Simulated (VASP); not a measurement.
# Si3W in VASP: single point with r2SCAN

Aim: the single point of Si3W with r2SCAN.

Everything below comes from runs of VASP 6.6.1. Logs are shortened: lines on timing, memory, paths and dates and some standing lists are left out, and cuts for length are marked.

## (1) Starting point

The cell holds a slab with vacuum, 8 atoms: a = 3.211 Å, b = 3.211 Å, c = 24.129 Å, α = 90.00°, β = 90.00°, γ = 90.00°.

## (2) Single point, r2SCAN

POSCAR reads:

```
Si3W
1.0
    3.2112931008      0.0000000000      0.0000000000
    0.0000000000      3.2112931008      0.0000000000
    0.0000000000      0.0000000000     24.1286676956
Si W
6 2
Direct
    0.5000000000      0.5000000000      0.3108335734
    0.0000000000      0.0000000000      0.3657081945
    0.0000000000      0.0000000000      0.4725626894
    0.5000000000      0.5000000000      0.5274373106
    0.5000000000      0.5000000000      0.6342918055
    0.0000000000      0.0000000000      0.6891664266
    0.5000000000      0.5000000000      0.4191354420
    0.0000000000      0.0000000000      0.5808645580
```

INCAR.step1 reads:

```
PREC     = Accurate       # precision mode
ENCUT    = 520            # plane-wave cutoff, eV
ISMEAR   = 0              # smearing method
SIGMA    = 0.1            # smearing width, eV
LREAL    = F              # projectors in reciprocal space
LASPH    = T              # aspherical terms in the spheres
NELM     = 100            # most SCF steps
LDIPOL   = T            
IDIPOL   = 3            
DIPOL    = 0.5 0.5 0.500
EFIELD   = -0.1         
NBANDS   = 36             # bands
GGA      = PE             # functional
ALGO     = Normal         # electronic algorithm
EDIFF    = 1E-4           # SCF threshold, eV
LWAVE    = T              # write WAVECAR
LCHARG   = F              # write CHGCAR
```

INCAR.step2 reads:

```
PREC     = Accurate       # precision mode
ENCUT    = 520            # plane-wave cutoff, eV
EDIFF    = 1E-6           # SCF threshold, eV
ISMEAR   = 0              # smearing method
SIGMA    = 0.1            # smearing width, eV
LREAL    = F              # projectors in reciprocal space
LASPH    = T              # aspherical terms in the spheres
NELM     = 100            # most SCF steps
ALGO     = Normal         # electronic algorithm
ISIF     = 2              # what is computed and relaxed
LWAVE    = F              # write WAVECAR
LCHARG   = F              # write CHGCAR
LDIPOL   = T            
IDIPOL   = 3            
DIPOL    = 0.5 0.5 0.500
METAGGA  = R2SCAN         # meta-GGA
LMIXTAU  = T            
EFIELD   = -0.1         
NBANDS   = 36             # bands
ISTART   = 1
```

KPOINTS reads:

```
Automatic mesh
0
Gamma
  11 11 1
```

Potentials or basis: VASP PAW PBE potentials, release 64 (Si, W_sv).

Launch:

```sh
$ cat potpaw_PBE.64/Si/POTCAR potpaw_PBE.64/W_sv/POTCAR > POTCAR
$ cp INCAR.step1 INCAR
$ mpirun -np 1 vasp_std > vasp.out
$ cp INCAR.step2 INCAR
$ mpirun -np 1 vasp_std > vasp.out
```

OUTCAR:

```text
PREC = Accurate
   ENCUT = 520
   EDIFF = 1E-6
   ISMEAR = 0
   LREAL = F
   LASPH = T
   NELM = 100
   ISIF = 2
   METAGGA = R2SCAN
   ISTART = 1

 ion  position               nearest neighbor table
   1  0.500  0.500  0.311-   7 2.61   2 2.63   2 2.63   2 2.63   2 2.63
   2  0.000  0.000  0.366-   3 2.58   7 2.61   7 2.61   7 2.61   7 2.61   1 2.63   1 2.63   1 2.63
                             1 2.63
   3  0.000  0.000  0.473-   2 2.58   7 2.61   7 2.61   7 2.61   7 2.61   8 2.61   4 2.63   4 2.63
                             4 2.63   4 2.63
   4  0.500  0.500  0.527-   5 2.58   8 2.61   8 2.61   8 2.61   8 2.61   7 2.61   3 2.63   3 2.63
                             3 2.63   3 2.63
   5  0.500  0.500  0.634-   4 2.58   8 2.61   8 2.61   8 2.61   8 2.61   6 2.63   6 2.63   6 2.63
                             6 2.63
   6  0.000  0.000  0.689-   8 2.61   5 2.63   5 2.63   5 2.63   5 2.63
   7  0.500  0.500  0.419-   3 2.61   3 2.61   3 2.61   3 2.61   2 2.61   2 2.61   2 2.61   2 2.61
                             1 2.61   4 2.61
   8  0.000  0.000  0.581-   4 2.61   4 2.61   4 2.61   4 2.61   5 2.61   5 2.61   5 2.61   5 2.61
                             3 2.61   6 2.61

  LATTYP: Found a simple tetragonal cell.
 ALAT       =     3.2112931008
 C/A-ratio  =     7.5136921291

  Lattice vectors:

 A1 = (   3.2112931008,   0.0000000000,   0.0000000000)
 A2 = (   0.0000000000,   3.2112931008,   0.0000000000)
 A3 = (   0.0000000000,   0.0000000000,  24.1286676956)

Analysis of symmetry for initial positions (statically):
=====================================================================
 Subroutine PRICEL returns:
 Original cell was already a primitive cell.

 Routine SETGRP: Setting up the symmetry group for a
 simple tetragonal supercell.

 Subroutine GETGRP returns: Found 16 space group operations
 (whereof  8 operations were pure point group operations)
 out of a pool of 16 trial point group operations.

The static configuration has the point symmetry C_4v.
 The point group associated with its full space group is D_4h.

Analysis of symmetry for dynamics (positions and initial velocities):
=====================================================================
 An external electric field (EFIELD) may reduce the allowed symmetry operations
 Subroutine PRICEL returns:
 Original cell was already a primitive cell.

 Routine SETGRP: Setting up the symmetry group for a
 simple tetragonal supercell.

 Subroutine GETGRP returns: Found  8 space group operations
 (whereof  8 operations were pure point group operations)
 out of a pool of 16 trial point group operations.

The dynamic configuration has the point symmetry C_4v.

 Subroutine INISYM returns: Found  8 space group operations
 (whereof  8 operations are pure point group operations),
 and found     1 'primitive' translations

----------------------------------------------------------------------------------------

                                     Primitive cell

  volume of cell :     248.8246

  direct lattice vectors                    reciprocal lattice vectors
     3.211293101  0.000000000  0.000000000     0.311401036  0.000000000  0.000000000
     0.000000000  3.211293101  0.000000000     0.000000000  0.311401036  0.000000000
     0.000000000  0.000000000 24.128667696     0.000000000  0.000000000  0.041444476

  length of vectors
     3.211293101  3.211293101 24.128667696     0.311401036  0.311401036  0.041444476

  position of ions in fractional coordinates (direct lattice)
     0.500000000  0.500000000  0.310833573
     0.000000000  0.000000000  0.365708195
     0.000000000  0.000000000  0.472562689
     0.500000000  0.500000000  0.527437311
     0.500000000  0.500000000  0.634291805
     0.000000000  0.000000000  0.689166427
     0.500000000  0.500000000  0.419135442
     0.000000000  0.000000000  0.580864558

  ion indices of the primitive-cell ions
   primitive index   ion index
                 1           1
                 2           2
                 3           3
                 4           4
                 5           5
                 6           6
                 7           7
                 8           8

----------------------------------------------------------------------------------------

 KPOINTS: Automatic mesh

Automatic generation of k-mesh.
 Grid dimensions read from file:
 generate k-points for:   11   11    1

 Generating k-lattice:

  Cartesian coordinates                     Fractional coordinates (reciprocal lattice)
     0.028309185  0.000000000  0.000000000     0.090909091  0.000000000  0.000000000
     0.000000000  0.028309185  0.000000000     0.000000000  0.090909091  0.000000000
     0.000000000  0.000000000  0.041444476     0.000000000  0.000000000  1.000000000

  Length of vectors
     0.028309185  0.028309185  0.041444476

  Shift w.r.t. Gamma in fractional coordinates (k-lattice)
     0.000000000  0.000000000  0.000000000

 Subroutine IBZKPT returns following result:
 ===========================================

 Found     21 irreducible k-points:

 Following reciprocal coordinates:
            Coordinates               Weight
  0.000000  0.000000  0.000000      1.000000
  0.090909  0.000000  0.000000      4.000000
  0.181818  0.000000  0.000000      4.000000
  0.272727  0.000000  0.000000      4.000000
  0.363636  0.000000  0.000000      4.000000
  0.454545  0.000000  0.000000      4.000000
[... 13 lines left out ...]
  0.454545  0.363636  0.000000      8.000000
  0.454545  0.454545  0.000000      4.000000
   k-points           NKPTS =     21   k-points in BZ     NKDIM =     21   number of bands    NBANDS=     36
   number of dos      NEDOS =    301   number of ions     NIONS =      8
   total plane-waves  NPLWV = 103680
   dimension x,y,z NGX =    24 NGY =   24 NGZ =  180
   dimension x,y,z NGXF=    48 NGYF=   48 NGZF=  360
   ions per type =               6   2
   NGX,Y,Z   is equivalent  to a cutoff of  12.42, 12.42, 12.40 a.u.
   NGXF,Y,Z  is equivalent  to a cutoff of  24.85, 24.85, 24.80 a.u.
 SYSTEM =  unknown system
   PREC   = accura    normal or accurate (medium, high low for compatibility)
   ISTART =      1    job   : 0-new  1-cont  2-samecut
   ICHARG =      0    charge: 1-file 2-atom 10-const
   ISPIN  =      1    spin polarized calculation?
   LNONCOLLINEAR =      F non collinear calculations
   LSORBIT =      F    spin-orbit coupling
   LASPH  =      T    aspherical Exc in radial PAW
   ENCUT  =  520.0 eV  38.22 Ry    6.18 a.u.   5.97  5.97 44.86*2*pi/ulx,y,z
   NELM   =    100;   NELMIN=  2; NELMDL=  0     # of ELM steps
   EDIFF  = 0.1E-05   stopping-criterion for ELM
   LREAL  =      F    real-space projection
   EDIFFG = 0.1E-04   stopping-criterion for IOM
   NSW    =      0    number of steps for IOM
   IBRION =     -1    ionic relax: 0-MD 1-quasi-New 2-CG
   NFREE  =      0    steps in history (QN), initial steepest desc. (CG)
   ISIF   =      2    stress and relaxation
   ISYM   =      2    0-nonsym 1-usesym 2-fastsym
   POTIM  = 0.5000    time-step for ionic-motion
   TEBEG  =    0.0;   TEEND  =   0.0 temperature during run
   PSTRESS=    0.0 pullay stress
   NELECT =      52.0000    total number of electrons
   NUPDOWN=      -1.0000    fix difference up-down
   EMIN   =  10.00;   EMAX   =-10.00  energy-range for DOS
   EFERMI =   0.00;   METHOD = LEGACY
   ISMEAR =     0;   SIGMA  =   0.10  broadening in eV -4-tet -1-fermi 0-gaus
   EFERMI_NEDOS =   21; number of points for ismear=-14 and -15
   IALGO  =     38    algorithm
   IMIX   =      4    mixing-type and parameters
     AMIX     =   0.40;   BMIX     =  1.00
     AMIX_MAG =   1.60;   BMIX_MAG =  1.00
  volume/ion in A,a.u.               =      31.10       209.89
  Fermi-wavevector in a.u.,A,eV,Ry     =   0.971505  1.835878 12.841467  0.943821
  Thomas-Fermi vector in A             =   2.101727
   LORBIT       =      0    0 simple, 1 ext, 2 COOP (PROOUT), +10 PAW based schemes
   METAGGA = R2SCAN    functional components
   LHFCALC =     F    Hartree Fock is set to
   AEXX    =    0.0000 exact exchange contribution
   IVDW    =     0    specifies the selected vdW correction
   LEPSILON=     F    determine dielectric tensor
   LRPA    =     F    only Hartree local field effects (RPA)
 non-spin polarized calculation
 Gauss-broadening in eV      SIGMA  =   0.10
  energy-cutoff  :      520.00
  volume of cell :      248.82
 maximum number of plane-waves:      6767
 NGX is ok and might be reduce to    24
   NGX = 11   NGY = 11   NGZ = 89

 dipolmoment           0.000000      0.000000      0.253259 electrons x Angstroem

 number of electron      51.9999995 magnetization

 dipolmoment           0.000000      0.000000     -0.066644 electrons x Angstroem

 Free energy of the ion-electron system (eV)
  ---------------------------------------------------
  ext. energy  EPLUGINS =         0.00000000
  ---------------------------------------------------
  free energy    TOTEN  =      -153.51127299 eV

  energy without entropy =     -153.49075983  energy(sigma->0) =     -153.50101641

 E-fermi :   1.9492     XC(G=0):  -6.4828

 val. band max:        1.9360137180   @ k =   0.2727   0.2727   0.0000
 cond. band min:       1.9898473769   @ k =   0.3636   0.3636   0.0000
 fundamental gap:      0.0538336588
 Fermi energy:         1.9491688453

 k-point     1 :       0.0000    0.0000    0.0000
  band No.  band energies     occupation
      1     -73.5313      2.00000
      2     -73.5312      2.00000
      3     -37.1476      2.00000
      4     -37.1412      2.00000
      5     -37.1412      2.00000
      6     -37.1401      2.00000
[... 28 lines left out ...]
     35       6.3070      0.00000
     36       6.8257      0.00000
[... 749 lines left out ...]
      6     -37.3377      2.00000
[... 28 lines left out ...]
     35       5.9575      0.00000
     36       6.2131      0.00000

------------------------ aborting loop because EDIFF is reached ----------------------------------------

 vacuum level on the upper side and lower side of the slab       (xc-potential included)         0.690        -0.523

  FORCE on cell =-STRESS in cart. coord.  units (eV):
  Direction    XX          YY          ZZ          XY          YZ          ZX
  --------------------------------------------------------------------------------------
  -------------------------------------------------------------------------------------
  Total       -2.3245233     -2.3245233      2.1717911      0.0000000      0.0000000      0.0000000
  in kB      -14.9675683    -14.9675683     13.9841280      0.0000000      0.0000000      0.0000000
  external PRESSURE =      -5.3170028 kB  Pullay stress =       0.0000000 kB

 VOLUME and BASIS-vectors are now :
 -----------------------------------------------------------------------------
  energy-cutoff  :      520.00
  volume of cell :      248.82
      direct lattice vectors                 reciprocal lattice vectors
     3.211293101  0.000000000  0.000000000     0.311401036  0.000000000  0.000000000
     0.000000000  3.211293101  0.000000000     0.000000000  0.311401036  0.000000000
     0.000000000  0.000000000 24.128667696     0.000000000  0.000000000  0.041444476

 POSITION                                       TOTAL-FORCE (eV/Angst)
 -----------------------------------------------------------------------------------
      1.60565      1.60565      7.50000         0.000000      0.000000      0.092598
      0.00000      0.00000      8.82405         0.000000     -0.000000     -0.507087
      0.00000      0.00000     11.40231         0.000000     -0.000000      0.118106
      1.60565      1.60565     12.72636         0.000000      0.000000     -0.120112
      1.60565      1.60565     15.30462         0.000000     -0.000000      0.509948
      0.00000      0.00000     16.62867         0.000000     -0.000000     -0.087823
      1.60565      1.60565     10.11318        -0.000000     -0.000000      0.025362
      0.00000      0.00000     14.01549         0.000000     -0.000000     -0.030992
 -----------------------------------------------------------------------------------
    total drift:                                0.000000     -0.000000     -0.000121

  FREE ENERGIE OF THE ION-ELECTRON SYSTEM (eV)
  ---------------------------------------------------
  free  energy   TOTEN  =      -153.5112729913 eV

  energy  without entropy=     -153.4907598350  energy(sigma->0) =     -153.50101641

 vacuum level on the upper side and lower side of the slab         7.918         6.727
```

It took 8.1 min on 1 thread of Intel Xeon 6975P-C (Granite Rapids), shared host; peak memory 0.44 GiB.

What came out:

- Free energy: -153.5113 eV
- Largest force: 0.510 eV/Å
- Band gap on the k mesh: none (metal or under the smearing width)

Forces in eV/Å, atoms in the order of the input:
```
Si   0.000  0.000  0.093
Si   0.000  0.000 -0.507
Si   0.000  0.000  0.118
Si   0.000  0.000 -0.120
Si   0.000  0.000  0.510
Si   0.000  0.000 -0.088
W    0.000  0.000  0.025
W    0.000  0.000 -0.031
```

Caveat: the PAW data sets were made with another functional, which shifts forces and pressure a little. Spin-orbit coupling is left out, which matters for the levels of W.
